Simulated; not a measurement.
The cell is COD entry 1539525, as deposited and not checked against the literature; nothing was relaxed.

An input for ScS and the output that it gave: DFT, PBE, all-electron LAPW, scalar-relativistic.

```yaml
crystal:
  lattice:
    - [0.0, 2.583, 2.583]
    - [2.583, 0.0, 2.583]
    - [2.583, 2.583, 0.0]
  atoms:
    - { symbol: Sc, position: [0.5, 0.5, 0.5] }
    - { symbol: S, position: [0.0, 0.0, 0.0] }
kpoints:
  mp_grid: { grid: [10, 10, 10] }
  band_path:
    path:
      - [0.0, 0.0, 0.0]
      - [0.5, 0.0, 0.5]
      - [0.625, 0.25, 0.625]
      - [0.375, 0.375, 0.75]
      - [0.0, 0.0, 0.0]
      - [0.5, 0.5, 0.5]
      - [0.5, 0.25, 0.75]
      - [0.5, 0.0, 0.5]
    npoints: 8
scf:
  occupations: { method: fermi_dirac, width: 0.02 }
hamiltonian:
  xc: pbe
  pseudopotentials: { kind: all_electron, lapw: { basis_error: 0.00025 } }
output:
  forces: true
  stress: true
  eigenvalues: true
  fatbands: true
  populations: true
  dos: { projected: true, de: 0.2, e_range: [-14, 8] }
```

The log:

```
Sc: projections on atomic orbitals take those of the free atom 1s2 2s2 2p6 3s2 3p6 3d1 4s2, of charge +0.00 (hamiltonian.pseudopotentials.projection_atoms)
S: projections on atomic orbitals take those of the free atom 1s2 2s2 2p6 3s2 3p4, of charge +0.00 (hamiltonian.pseudopotentials.projection_atoms)
LAPW: plane waves up to 8.232 Å⁻¹, error target 2.5e-4 eV per atom; small_component_spin mean_spin; S in spheres of 1.161 Å, 14 of its electrons in bands, Dirac shells []; Sc in spheres of 1.422 Å, 11 of its electrons in bands, Dirac shells []
Engine: dft
Pseudopotentials: kind: all_electron
Pseudopotential: Sc, LAPW, valence charge 11, Koelling and Harmon's equation, gaussian nucleus
Pseudopotential: S, LAPW, valence charge 14, Koelling and Harmon's equation, gaussian nucleus
Functional definition: PBE
  parameter kappa = 0.804
  parameter beta = 0.06672455060314922
  exchange = pbe_x(kappa = kappa, mu = beta*pi^2/3)
  correlation = pbe_c(beta = beta)
Crystal: 2 atoms, lattice volume = 34.467 Å³
Basis set: ecut = 258.2038596409136 eV, 331 PW (Γ), exchange–correlation at level 2
Bands: 17, of which v1, the nominal top of the filled ones, is band 13 counted from 1 (12 counted from 0)
Symmetry: 48 space group operations
Space group: Fm-3m (ITA 225), of the structure as read, at distance tolerance 3.3e-5 Å
k-points: 47 of 1000
Non-local potential: Sc, projectors of the file, none
Non-local potential: S, projectors of the file, none
Initial density: superposition of atomic densities (chi_scale 0.1, normalization cell, long waves kept (reshape's long-wave potential 0.00 eV rms))
Initial wavefunctions: plane waves of lowest kinetic energy (no species holds an atomic orbital)
Functional: x = pbe(κ = 0.804, μ = 0.2195149727645171), c = pbe(β = 0.06672455060314922)
iter 1 solved again at ethr=2.06e-3 eV; its pass at ethr=1.00e-1 eV (dr2=5.16e-1 eV) is discarded
SCF iter   1: F=—  HF=-31662.150630 eV  |F-HF|=—  |Δ(HF+E_count)|=         —  Δρ=2.94e-2  dr2=5.17e-1  ethr=2.06e-3  ⟨swp⟩=2.0  Hψ=5514  notcnv=0
preconditioner: auto → Kerker (q_TF=auto, 2.586 Å⁻¹)  [metal: Δε(μ)=0.008 eV  Ē_g=9.412 eV  σ=0.020 eV  W_gap=0.10  n_scr=14 (ndim 8)  ℏωp=19.0 eV  f_vac=0.000  D(μ)=1.40/eV (n_scr^D=14)]
SCF iter   2: F=—  HF=-31661.998501 eV  |F-HF|=—  |Δ(HF+E_count)|=   1.52e-1  Δρ=1.37e-2  dr2=1.09e-1  ethr=2.06e-3  ⟨swp⟩=3.6  Hψ=7707  notcnv=0
automatic band count: the SCF goes on with 21 bands, as 17 were too few: the levels above may hold too much charge
SCF iter   3: F=—  HF=-31661.996231 eV  |F-HF|=—  |Δ(HF+E_count)|=   2.27e-3  Δρ=9.71e-3  dr2=5.74e-2  ethr=4.36e-4  ⟨swp⟩=2.0  Hψ=3008  notcnv=0
iter 4 solved again at ethr=2.27e-6 eV; its pass at ethr=2.30e-4 eV (dr2=5.68e-4 eV) is discarded
SCF iter   4: F=—  HF=-31661.995016 eV  |F-HF|=—  |Δ(HF+E_count)|=         —  Δρ=1.69e-3  dr2=5.69e-4  ethr=2.27e-6  ⟨swp⟩=2.0  Hψ=4840  notcnv=0
the basis was enlarged: its passes take 524.3 KiB over the memory plan, 1 of 1 planned eigensolver slots
SCF iter   5: F=—  HF=-31661.994163 eV  |F-HF|=—  |Δ(HF+E_count)|=   8.53e-4  Δρ=3.10e-4  dr2=1.95e-5  ethr=2.27e-6  ⟨swp⟩=2.7  Hψ=3002  notcnv=0
SCF iter   6: F=—  HF=-31661.994178 eV  |F-HF|=—  |Δ(HF+E_count)|=   1.42e-5  Δρ=1.24e-4  dr2=6.97e-6  ethr=7.80e-8  ⟨swp⟩=2.9  Hψ=2707  notcnv=0
SCF iter   7: F=—  HF=-31661.994178 eV  |F-HF|=—  |Δ(HF+E_count)|=   1.03e-7  Δρ=2.76e-5  dr2=1.84e-7  ethr=2.79e-8  ⟨swp⟩=2.1  Hψ=2628  notcnv=0
SCF iter   8: F=-31661.994178 eV  HF=-31661.994178 eV  |F-HF|=9.59e-9  |Δ(HF+E_count)|=   2.08e-7  Δρ=5.59e-6  dr2=1.20e-8  ethr=7.35e-10  ⟨swp⟩=3.0  Hψ=2764  notcnv=0
SCF 1 converged in 8 iterations: F = -31661.994178 eV  dr2 = 1.20e-8
NSCF: frozen V_eff on 57 k-points
SCF converged after 8 iterations
Free energy (F): -31661.994178 eV
Harris-Foulkes:  -31661.994178 eV  (|F-HF|=9.59e-9)
Internal energy: -31661.992851 eV  (E = F + TS)
E sigma→0 (E₀):  -31661.993514 eV
Entropy (-TS):   -0.001327 eV (-0.663 meV/atom)
Fermi energy:    13.265401 eV
--- Per-component energies (eV) ---
  E_band       = -1330.586881
  E_kinetic    = 31891.698923
  E_xc         = -1764.973664
  E_electrostatic = -61788.718110  (all electrons and nuclei)
  E_smearing   = -0.001327  (= −TS)
  E_closure    = 0.000000  (closes the sum)
  E_atoms      = -31649.576235  (free atoms, spherical and without spin; not in F)
  Σ components = -31661.994178   (vs F -31661.994178, Δ=0.00e0)
  Basis errors (estimates in eV, not in F): energy 8.3e-5 per atom: plane waves 7.2e-5 (3.8e-5 summed), levels above the bands 4.7e-199, relativity 4.9e-9, radial functions 1.1e-5, core shells 2.5e-7; eigenvalues (radial functions only) 9.3e-7; not estimated: angular momenta, meshes, grids; target (lapw.basis_error) 2.5e-4; muffin-tin radii S 1.161 Å, Sc 1.422 Å
--- Forces (eV/Å), atoms counted from 1 ---
  atom   1  Sc     0.00000000    -0.00000000    -0.00000000
  atom   2  S     -0.00000000     0.00000000     0.00000000
  max |Σ_I F_I| component: 7.89e-31 eV/Å
--- Stress (GPa, compression-positive) ---
        3.116695       0.000000       0.000000
        0.000000       3.116695       0.000000
        0.000000       0.000000       3.116695
  P = ⅓ Tr σ = 3.1167 GPa (31.167 kbar)
--- Band table (eV; the first three rows and the last of 47) ---
  k-point 0: bands = ["-193.7927", "-138.5596", "-138.5596", "-138.5596", "-37.0860", "-15.6942", "-15.6942", "-15.6942", "-2.4057", "10.2054", "10.2054", "10.2054", "12.8908", "12.8908", "12.8908", "13.3972", "13.3972", "15.8737", "21.8548", "23.4878", "23.4878"]
  k-point 1: bands = ["-193.7927", "-138.5596", "-138.5596", "-138.5596", "-37.0843", "-15.7137", "-15.6959", "-15.6959", "-2.2928", "9.5251", "9.8647", "9.8647", "13.0687", "13.0687", "13.0893", "13.8596", "13.8596", "16.4102", "21.6728", "23.2935", "23.2935"]
  k-point 2: bands = ["-193.7927", "-138.5596", "-138.5596", "-138.5596", "-37.0799", "-15.7642", "-15.7004", "-15.7004", "-1.9801", "8.2143", "9.2294", "9.2294", "13.3864", "13.4889", "13.4889", "14.9291", "14.9291", "17.4642", "21.0830", "22.5202", "22.5202"]
  k-point 46: bands = ["-193.7927", "-138.5596", "-138.5596", "-138.5596", "-37.0630", "-15.8182", "-15.7891", "-15.7641", "-1.0781", "7.1796", "7.7040", "7.8637", "13.2772", "14.6322", "15.0813", "15.5368", "15.6436", "19.3890", "20.9205", "20.9229", "22.3735"]
--- Löwdin populations: 2 sites ---
  site symbol       q [e]
     0     Sc     20.4705
     1      S     16.4209
  spilling = 0.002933 (of n_electrons = 37.000000)
```

Spin polarisation is left out, and whether a magnetic state lies lower isn't shown here.

Time and hardware: the run behind this (2 atoms in its input) took 19 s of wall time on one thread (processor not recorded). The program was a development build.
